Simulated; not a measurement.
CuI: frozen-core PAW against all-electron methods

```
CELL_PARAMETERS angstrom
4.31000 0.00000 0.00000
-2.15500 3.73257 0.00000
0.00000 0.00000 6.87730
ATOMIC_POSITIONS crystal
Cu 0.33333 0.66667 0.00000
Cu 0.66667 0.33333 0.50000
I 0.33333 0.66667 0.38500
I 0.66667 0.33333 0.88500
```

Atom numbers follow the list: Cu1, Cu2, I3, I4.

The cell is COD entry 9008867, as deposited and not checked against the literature; nothing was relaxed. The listed cell was then made from it by scaling, straining or moving an atom.

No spin–orbit coupling, which matters for the heavy atoms here.

All numbers are computed: DFT, PBE, PAW with the program's default frozen-core files, scalar-relativistic; DFT, PBE, all-electron PAW with datasets made for the crystal, scalar-relativistic; DFT, PBE, all-electron LAPW, scalar-relativistic.

For PAW: a Γ-centred 11×11×6 k mesh, Fermi–Dirac smearing of 0.03 eV, cutoff 420 eV, no spin polarisation. The crystal-made all-electron datasets (AE datasets) take a cutoff of 220 eV at this cell. LAPW targets a basis error of 1 meV/atom. The runs share mesh, smearing and spin set-up. Plane-wave (PAW) pressures include the program's estimate of the Pulay term.

Stress and pressure are positive in compression.

```
              quantity     PAW  AE datasets    LAPW
        pressure (GPa)    0.67         0.68    0.68
       stress xx (GPa)    0.38         0.39    0.40
       stress zz (GPa)    1.23         1.24    1.24
force on Cu1, z (eV/Å)   0.091        0.091   0.091
 force on I3, z (eV/Å)  -0.091       -0.091  -0.091
         band gap (eV)   1.204        1.203   1.203
```

PAW's pressure differs from the LAPW value by about 0.01 GPa or less.

Run times: 3 timed runs behind this (inputs of 4 atoms) took 20 s to 2.4 min of wall time each, on one thread of Intel Xeon Platinum 8488C (Sapphire Rapids). Launch command: `dft run input.yaml --threads 1 --pin off --max-ram 4096MiB --backend cpu --events-out ev --progress --plain --runs-dir out`. The hosts were shared with other jobs. The program was a development build.
